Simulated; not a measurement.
NbGa3, one cell by several methods

```yaml
crystal:
  lattice:
    - [-1.89650, 1.89650, 4.35245]
    - [1.89650, -1.89650, 4.35245]
    - [1.89650, 1.89650, -4.35245]
  atoms:
    - { symbol: Nb, position: [0.00000, 0.00000, 0.00000] }
    - { symbol: Ga, position: [0.50000, 0.50000, 0.00000] }
    - { symbol: Ga, position: [0.75000, 0.25000, 0.50000] }
    - { symbol: Ga, position: [0.25000, 0.75000, 0.50000] }
```

Atoms are numbered in the order listed.

The geometry is COD entry 8107412, unchecked; take it as a test cell.

Levels of theory: DFT, LDA, PAW with the program's default frozen-core files, scalar-relativistic; DFT, LDA, all-electron LAPW, scalar-relativistic.

For PAW: a Γ-centred 14×14×14 k mesh, Fermi–Dirac smearing of 0.05 eV, cutoff 420 eV, no spin polarisation; the PAW files were made with PBE, and the program remakes their frozen cores for this functional. LAPW targets a basis error of 0.5 meV/atom. The runs share mesh, smearing and spin set-up. Plane-wave (PAW) pressures include the program's estimate of the Pulay term.

Stress and pressure are positive in compression.

Levels count from the Fermi level.

PAW results:

| quantity | PAW |
| --- | --- |
| pressure (GPa) | -5.46 |
| stress xx (GPa) | -5.89 |
| stress zz (GPa) | -4.59 |
| highest filled level at P (eV) | -2.151 |
| lowest empty level at P (eV) | 0.816 |
| highest filled level at M (eV) | -1.096 |
| lowest empty level at M (eV) | 0.060 |
| highest filled level at Γ (eV) | -0.399 |
| lowest empty level at Γ (eV) | 0.370 |

(1) What does LAPW (all electrons) give for the same quantities?

## Answers

(1) 
```csv
quantity,LAPW
pressure (GPa),-5.42
stress xx (GPa),-5.85
stress zz (GPa),-4.55
highest filled level at P (eV),-2.150
lowest empty level at P (eV),0.817
highest filled level at M (eV),-1.097
lowest empty level at M (eV),0.060
highest filled level at Γ (eV),-0.403
lowest empty level at Γ (eV),0.371
```

Of two timed runs behind this (inputs of 4 atoms), the shorter took 77 s of wall time and the longer 7.6 min, on one thread of Arm Neoverse V1. Launch command: `dft run input.yaml --threads 1 --pin off --max-ram 4096MiB --backend cpu --events-out ev --progress --plain --runs-dir out`. The hosts were shared, so the times are rough. The program was a development build.
